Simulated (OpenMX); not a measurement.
# In2O3 (R-3c) in OpenMX: a series of runs

One crystal, In2O3, is run at these levels: PBE; tasks: band structure, single point, equation of state.

Everything below comes from runs of OpenMX 3.8.5. Logs are shortened: lines on timing, memory, paths and dates and some standing lists are left out, and cuts for length are marked.

**Experimental background.**

“Fabrication and performance enhancement of an In2O3/BiVO4 heterojunction for N-butanol gas sensing applications”, 2024, pmc:11650617 reports, for a powder of In2O3: band gap 3.08 eV (optical).

The runs below are set against these values where they give the same quantity.

### Step 1. Starting point

It takes space group R-3c (No. 167, trigonal). Conventional cell: a = 5.487 Å, b = 5.487 Å, c = 14.510 Å, α = 90.00°, β = 90.00°, γ = 120.00°. In (site symmetry 3) is surrounded by 6 O at 2.12 to 2.26 Å. Around O (site symmetry 2) lie 4 In at 2.12 to 2.26 Å.

### Step 2. Band structure, PBE

The input, In2O3.dat:

```
System.CurrrentDirectory             ./
System.Name                          In2O3
DATA.PATH                            ./DFT_DATA13
level.of.stdout                      1
level.of.fileout                     0
Species.Number                       2
<Definition.of.Atomic.Species
  In  In7.0-s3p2d1           In_PBE13
  O   O6.0-s2p2              O_PBE13
Definition.of.Atomic.Species>

Atoms.Number                         10
Atoms.SpeciesAndCoordinates.Unit     FRAC
<Atoms.SpeciesAndCoordinates
    1  In    0.8573100000    0.8573100000    0.8573100000   6.500  6.500
    2  In    0.6426900000    0.6426900000    0.6426900000   6.500  6.500
    3  In    0.1426900000    0.1426900000    0.1426900000   6.500  6.500
    4  In    0.3573100000    0.3573100000    0.3573100000   6.500  6.500
    5  O     0.0480000000    0.7500000000    0.4520000000   3.000  3.000
    6  O     0.7500000000    0.4520000000    0.0480000000   3.000  3.000
    7  O     0.4520000000    0.0480000000    0.7500000000   3.000  3.000
    8  O     0.9520000000    0.2500000000    0.5480000000   3.000  3.000
    9  O     0.2500000000    0.5480000000    0.9520000000   3.000  3.000
   10  O     0.5480000000    0.9520000000    0.2500000000   3.000  3.000
Atoms.SpeciesAndCoordinates>

Atoms.UnitVectors.Unit               Ang
<Atoms.UnitVectors
     2.7435000000    1.5839604635    4.8366666667
    -2.7435000000    1.5839604635    4.8366666667
     0.0000000000   -3.1679209270    4.8366666667
Atoms.UnitVectors>

scf.XcType                           GGA-PBE
scf.SpinPolarization                 off
scf.ElectronicTemperature            580.226
scf.energycutoff                     500.0
scf.maxIter                          100
scf.EigenvalueSolver                 band
scf.Kgrid                            7 7 7
scf.Mixing.Type                      rmm-diisk
scf.Init.Mixing.Weight               0.05
scf.Min.Mixing.Weight                0.001
scf.Max.Mixing.Weight                0.3
scf.Mixing.History                   25
scf.Mixing.StartPulay                8
scf.criterion                        1.0e-8
scf.stress.tensor                    on
MD.Type                              nomd
Band.dispersion                      on
Band.Nkpath                          9
<Band.kpath
   17   0.000000  0.000000  0.000000    0.500000  0.000000  0.000000  G L
   13   0.500000  0.000000  0.000000    0.500000  0.238167 -0.238167  L B1
   15   0.761833  0.500000  0.238167    0.500000  0.500000  0.500000  B Z
   16   0.500000  0.500000  0.500000    0.000000  0.000000  0.000000  Z G
   21   0.000000  0.000000  0.000000    0.369083  0.000000 -0.369083  G X
    7   0.630917  0.369083  0.000000    0.500000  0.500000  0.000000  Q F
    6   0.500000  0.500000  0.000000    0.630917  0.630917  0.238167  F P1
   13   0.630917  0.630917  0.238167    0.500000  0.500000  0.500000  P1 Z
   11   0.500000  0.000000  0.000000    0.761833  0.369083  0.369083  L P
Band.kpath>
```

Potentials or basis: OpenMX 2013 PBE set, In7.0-s3p2d1, O6.0-s2p2, grid cutoff 500 Ry.

Launch:

```
openmx In2O3.dat -nt 1 > In2O3.std
```

In2O3.out:

```text
Required cutoff energy (Ryd) for 3D-grids = 500.0000
      Used cutoff energy (Ryd) for 3D-grids = 487.8867, 487.8867, 487.8867
  Num. of grids of a-, b-, and c-axes = 60, 60, 60

  Num.Grid1.    60
  Num.Grid2.    60
  Num.Grid3.    60

  Cell_Volume =    851.026761387965 (Bohr^3)
  GridVol     =      0.003939938710 (Bohr^3)
  Cell vectors (bohr) of the grid cell (gtv)
    gtv_a =  0.086407720828,  0.049887520879,  0.152332911636
    gtv_b = -0.086407720828,  0.049887520879,  0.152332911636
    gtv_c =  0.000000000000, -0.099775041759,  0.152332911636
    |gtv_a| =  0.182099903695
    |gtv_b| =  0.182099903695
    |gtv_c| =  0.182099903694

***********************************************************

***********************************************************
                  SCF history at MD= 1
***********************************************************

   SCF=   1  NormRD=  1.000000000000  Uele= -53.063567996627
   SCF=   2  NormRD=  5.460582468181  Uele= -52.631794095711
   SCF=   3  NormRD=  5.438226053807  Uele= -52.620191020669
   SCF=   4  NormRD=  2.722077043528  Uele= -51.252557884888
   SCF=   5  NormRD=  1.116766523428  Uele= -50.420982382512
   SCF=   6  NormRD=  0.702440677474  Uele= -50.164190278565
   SCF=   7  NormRD=  0.507713387917  Uele= -50.126900694266
   SCF=   8  NormRD=  0.358766651055  Uele= -50.126506308818
   SCF=   9  NormRD=  0.029087847236  Uele= -50.142006411219
   SCF=  10  NormRD=  0.004785681602  Uele= -50.124381175881
   SCF=  11  NormRD=  0.000385222938  Uele= -50.119657572609
   SCF=  12  NormRD=  0.000061767041  Uele= -50.119584923072
   SCF=  13  NormRD=  0.000003225286  Uele= -50.119607107822
   SCF=  14  NormRD=  0.000000847617  Uele= -50.119599992143
   SCF=  15  NormRD=  0.000000428903  Uele= -50.119600687317
   SCF=  16  NormRD=  0.000000103449  Uele= -50.119600701089
   SCF=  17  NormRD=  0.000000000561  Uele= -50.119600724745
   SCF=  18  NormRD=  0.000000000273  Uele= -50.119600725287

***********************************************************
        Total energy (Hartree) at MD = 1
***********************************************************

  Uele.        -50.119600725287

  Ukin.        253.518699123742
  UH0.       -5270.692696196847
  UH1.           0.236502569010
  Una.        -227.943062815316
  Unl.          -9.659050363170
  Uxc0.        -29.694413080476
  Uxc1.        -29.694413080476
  Ucore.      4986.364344169856
  Uhub.          0.000000000000
  Ucs.           0.000000000000
  Uzs.           0.000000000000
  Uzo.           0.000000000000
  Uef.           0.000000000000
  UvdW           0.000000000000
  Utot.       -327.564089673678

  Note:
[... 19 lines left out ...]
  (see also PRB 72, 045121(2005) for the energy contributions)

  Chemical potential (Hartree)      -0.217183847635

***********************************************************
           Eigenvalues (Hartree) of SCF KS-eq.
***********************************************************

   Chemical Potential (Hatree) =  -0.21718384763517
   Number of States            =  87.99999999999994
   Eigenvalues
              Up-spin           Down-spin

   kloop=0
   k1=  -0.42857 k2=  -0.42857 k3=  -0.42857

    1   -0.88167635266005  -0.88167635266005
    2   -0.87140218528800  -0.87140218528800
    3   -0.86252367908009  -0.86252367908009
    4   -0.86252360380604  -0.86252360380604
    5   -0.86048901140191  -0.86048901140191
    6   -0.86048892162005  -0.86048892162005
[... 42 lines left out ...]
   49    0.07611344544710   0.07611344544710
   50    0.07878031995415   0.07878031995415
   [... 54 higher levels ...]
[... 52 lines left out ...]
   49    0.07053958356229   0.07053958356229
   50    0.07675178693349   0.07675178693349
   [... 54 higher levels ...]

   [... 169 further k-points ...]

   kloop=171
   k1=   0.00000 k2=  -0.00000 k3=   0.00000

    1   -0.89823747259254  -0.89823747259254
    2   -0.86594854262864  -0.86594854262864
    3   -0.86594852595461  -0.86594852595461
    4   -0.85685340189879  -0.85685340189879
    5   -0.85685338188690  -0.85685338188690
    6   -0.85198064463317  -0.85198064463317
[... 42 lines left out ...]
   49    0.09548673271889   0.09548673271889
   50    0.11635179183597   0.11635179183597
   [... 54 higher levels ...]

***********************************************************
                   Mulliken populations
***********************************************************

  Total spin moment (muB)   0.000000000

                    Up spin      Down spin     Sum           Diff
      1   In      6.045081073  6.045081073  12.090162145   0.000000000
      2   In      6.045081070  6.045081070  12.090162140   0.000000000
      3   In      6.045081073  6.045081073  12.090162145   0.000000000
      4   In      6.045081070  6.045081070  12.090162140   0.000000000
      5    O      3.303279275  3.303279275   6.606558551   0.000000000
      6    O      3.303279289  3.303279289   6.606558577   0.000000000
      7    O      3.303279294  3.303279294   6.606558587   0.000000000
      8    O      3.303279275  3.303279275   6.606558551   0.000000000
      9    O      3.303279289  3.303279289   6.606558577   0.000000000
     10    O      3.303279294  3.303279294   6.606558587   0.000000000

 Sum of MulP: up   =    44.00000 down          =    44.00000
              total=    88.00000 ideal(neutral)=    88.00000

  Decomposed Mulliken populations

    1   In          Up spin      Down spin     Sum           Diff
            multiple
  s           0    0.467954349  0.467954349   0.935908698   0.000000000
   sum over m      0.467954349  0.467954349   0.935908698   0.000000000
  s           1    0.007565966  0.007565966   0.015131931   0.000000000
   sum over m      0.007565966  0.007565966   0.015131931   0.000000000
  s           2   -0.000643917 -0.000643917  -0.001287833   0.000000000
   sum over m     -0.000643917 -0.000643917  -0.001287833   0.000000000
   sum over m+mul  0.474876398  0.474876398   0.949752796   0.000000000
  px          0    0.180696409  0.180696409   0.361392819   0.000000000
  py          0    0.180696365  0.180696365   0.361392729   0.000000000
  pz          0    0.180534967  0.180534967   0.361069933   0.000000000
   sum over m      0.541927741  0.541927741   1.083855481   0.000000000
  px          1    0.009339071  0.009339071   0.018678142   0.000000000
  py          1    0.009339058  0.009339058   0.018678117   0.000000000
  pz          1    0.008343108  0.008343108   0.016686215   0.000000000
   sum over m      0.027021237  0.027021237   0.054042474   0.000000000
   sum over m+mul  0.568948978  0.568948978   1.137897955   0.000000000
  d3z^2-r^2   0    0.999408780  0.999408780   1.998817560   0.000000000
  dx^2-y^2    0    1.000033578  1.000033578   2.000067156   0.000000000
  dxy         0    1.000033578  1.000033578   2.000067157   0.000000000
  dxz         0    1.000889880  1.000889880   2.001779759   0.000000000
  dyz         0    1.000889881  1.000889881   2.001779762   0.000000000
   sum over m      5.001255697  5.001255697  10.002511394   0.000000000
   sum over m+mul  5.001255697  5.001255697  10.002511394   0.000000000

    2   In          Up spin      Down spin     Sum           Diff
            multiple
  s           0    0.467954350  0.467954350   0.935908700   0.000000000
   sum over m      0.467954350  0.467954350   0.935908700   0.000000000
  s           1    0.007565966  0.007565966   0.015131931   0.000000000
   sum over m      0.007565966  0.007565966   0.015131931   0.000000000
  s           2   -0.000643917 -0.000643917  -0.001287833   0.000000000
   sum over m     -0.000643917 -0.000643917  -0.001287833   0.000000000
   sum over m+mul  0.474876399  0.474876399   0.949752798   0.000000000
  px          0    0.180696436  0.180696436   0.361392873   0.000000000
  py          0    0.180696334  0.180696334   0.361392668   0.000000000
  pz          0    0.180534966  0.180534966   0.361069931   0.000000000
   sum over m      0.541927736  0.541927736   1.083855473   0.000000000
  px          1    0.009339064  0.009339064   0.018678127   0.000000000
  py          1    0.009339066  0.009339066   0.018678132   0.000000000
  pz          1    0.008343108  0.008343108   0.016686215   0.000000000
   sum over m      0.027021237  0.027021237   0.054042475   0.000000000
   sum over m+mul  0.568948974  0.568948974   1.137897947   0.000000000
  d3z^2-r^2   0    0.999408780  0.999408780   1.998817560   0.000000000
  dx^2-y^2    0    1.000033578  1.000033578   2.000067156   0.000000000
  dxy         0    1.000033578  1.000033578   2.000067157   0.000000000
  dxz         0    1.000889879  1.000889879   2.001779759   0.000000000
  dyz         0    1.000889881  1.000889881   2.001779762   0.000000000
   sum over m      5.001255697  5.001255697  10.002511394   0.000000000
   sum over m+mul  5.001255697  5.001255697  10.002511394   0.000000000
[... 121 lines left out ...]
    9    O          Up spin      Down spin     Sum           Diff
            multiple
  s           0    0.939317333  0.939317333   1.878634666   0.000000000
   sum over m      0.939317333  0.939317333   1.878634666   0.000000000
  s           1   -0.019314244 -0.019314244  -0.038628489   0.000000000
   sum over m     -0.019314244 -0.019314244  -0.038628489   0.000000000
   sum over m+mul  0.920003089  0.920003089   1.840006178   0.000000000
  px          0    0.788796251  0.788796251   1.577592503   0.000000000
  py          0    0.783137142  0.783137142   1.566274285   0.000000000
  pz          0    0.806991576  0.806991576   1.613983153   0.000000000
   sum over m      2.378924970  2.378924970   4.757849941   0.000000000
  px          1    0.000311986  0.000311986   0.000623973   0.000000000
  py          1    0.001362994  0.001362994   0.002725989   0.000000000
  pz          1    0.002676249  0.002676249   0.005352498   0.000000000
   sum over m      0.004351230  0.004351230   0.008702459   0.000000000
   sum over m+mul  2.383276200  2.383276200   4.766552400   0.000000000

   10    O          Up spin      Down spin     Sum           Diff
            multiple
  s           0    0.939317334  0.939317334   1.878634669   0.000000000
   sum over m      0.939317334  0.939317334   1.878634669   0.000000000
  s           1   -0.019314238 -0.019314238  -0.038628476   0.000000000
   sum over m     -0.019314238 -0.019314238  -0.038628476   0.000000000
   sum over m+mul  0.920003096  0.920003096   1.840006193   0.000000000
  px          0    0.780307575  0.780307575   1.560615149   0.000000000
  py          0    0.791625845  0.791625845   1.583251689   0.000000000
  pz          0    0.806991545  0.806991545   1.613983091   0.000000000
   sum over m      2.378924965  2.378924965   4.757849929   0.000000000
  px          1    0.001888511  0.001888511   0.003777023   0.000000000
  py          1   -0.000213526 -0.000213526  -0.000427052   0.000000000
  pz          1    0.002676247  0.002676247   0.005352494   0.000000000
   sum over m      0.004351233  0.004351233   0.008702465   0.000000000
   sum over m+mul  2.383276197  2.383276197   4.766552395   0.000000000

***********************************************************
       xyz-coordinates (Ang) and forces (Hartree/Bohr)
***********************************************************

<coordinates.forces
  10
    1    In    -0.00000  -0.00000  12.43957  -0.000222116525 -0.000040701456  0.005194782970
    2    In    -0.00000  -0.00000   9.32543  -0.000222122855  0.000040693909 -0.005194782084
    3    In     0.00000   0.00000   2.07043   0.000222116468  0.000040701465 -0.005194782970
    4    In     0.00000   0.00000   5.18457   0.000222122798 -0.000040693918  0.005194782083
    5     O    -1.92594  -0.16790   6.04583  -0.001924277324 -0.003479620951  0.000203128170
    6     O     0.81756   1.75186   6.04583  -0.001924275397  0.003479546766 -0.000203127197
    7     O     1.10837  -1.58396   6.04583   0.003415527178 -0.000000035350 -0.000000001036
    8     O     1.92594   0.16790   8.46417   0.001924277362  0.003479620950 -0.000203128177
    9     O    -0.81756  -1.75186   8.46417   0.001924275435 -0.003479546765  0.000203127204
   10     O    -1.10837   1.58396   8.46417  -0.003415527141  0.000000035350  0.000000001036
coordinates.forces>

***********************************************************
       Fractional coordinates of the final structure
***********************************************************

     1     In     0.85731000000000   0.85731000000000   0.85731000000000
     2     In     0.64269000000000   0.64269000000000   0.64269000000000
     3     In     0.14269000000000   0.14269000000000   0.14269000000000
     4     In     0.35731000000000   0.35731000000000   0.35731000000000
     5      O     0.04800000000000   0.75000000000000   0.45200000000000
     6      O     0.75000000000000   0.45200000000000   0.04800000000000
     7      O     0.45200000000000   0.04800000000000   0.75000000000000
     8      O     0.95200000000000   0.25000000000000   0.54800000000000
     9      O     0.25000000000000   0.54800000000000   0.95200000000000
    10      O     0.54800000000000   0.95200000000000   0.25000000000000
```

It took 4.7 min on 1 thread of Arm Neoverse V1, shared host; peak memory 1.5 GiB.

Results:

* Free energy: -8913.4730 eV
* Pressure: 13.5 GPa
* Largest force: 0.267 eV/Å
* Band gap on the k mesh: 1.00 eV, indirect (least direct gap 1.04 eV)
* Band gap along the path: 1.00 eV, indirect (least direct gap 1.04 eV)
* Mulliken charges: In +0.91; O -0.61 e

Forces in eV/Å, atoms in the order of the input:
```
In  -0.011 -0.002  0.267
In  -0.011  0.002 -0.267
In   0.011  0.002 -0.267
In   0.011 -0.002  0.267
O   -0.099 -0.179  0.010
O   -0.099  0.179 -0.010
O    0.176  0.000  0.000
O    0.099  0.179 -0.010
O    0.099 -0.179  0.010
O   -0.176  0.000  0.000
```

Levels at the corners of the path, in eV from the valence-band top:
```csv
point,band 40,band 41,band 42,band 43,band 44,band 45,band 46,band 47,band 48,band 49
Γ,-0.39,-0.25,-0.25,-0.03,-0.03,1.00,5.63,5.97,7.20,9.12
L,-1.03,-0.91,-0.91,-0.06,-0.06,4.83,4.83,5.93,5.93,8.51
B1|B,-0.90,-0.37,-0.37,-0.20,-0.20,5.52,5.52,5.84,5.84,7.95
Z,-1.25,-0.21,-0.21,-0.21,-0.21,4.24,4.24,7.12,7.12,8.59
Γ,-0.39,-0.25,-0.25,-0.03,-0.03,1.00,5.63,5.97,7.20,9.12
X|Q,-0.58,-0.51,-0.29,-0.22,-0.11,5.26,5.47,5.68,6.17,7.70
F,-1.00,-0.51,-0.39,-0.11,-0.11,5.12,5.33,6.35,6.76,7.43
P1,-0.91,-0.42,-0.38,-0.37,-0.16,5.34,5.50,5.62,6.71,7.29
Z|L,-1.25,-0.21,-0.21,-0.21,-0.21,4.24,4.24,7.12,7.12,8.59
P,-0.91,-0.42,-0.38,-0.37,-0.16,5.34,5.50,5.62,6.71,7.29
```

Caveat: Mulliken charges move with the basis; spin-orbit coupling is left out, which moves the levels of the heavy elements; the basis of atomic orbitals isn't converged, which shifts pressures, moduli and gaps.

(Continued in part 2 of 2.)
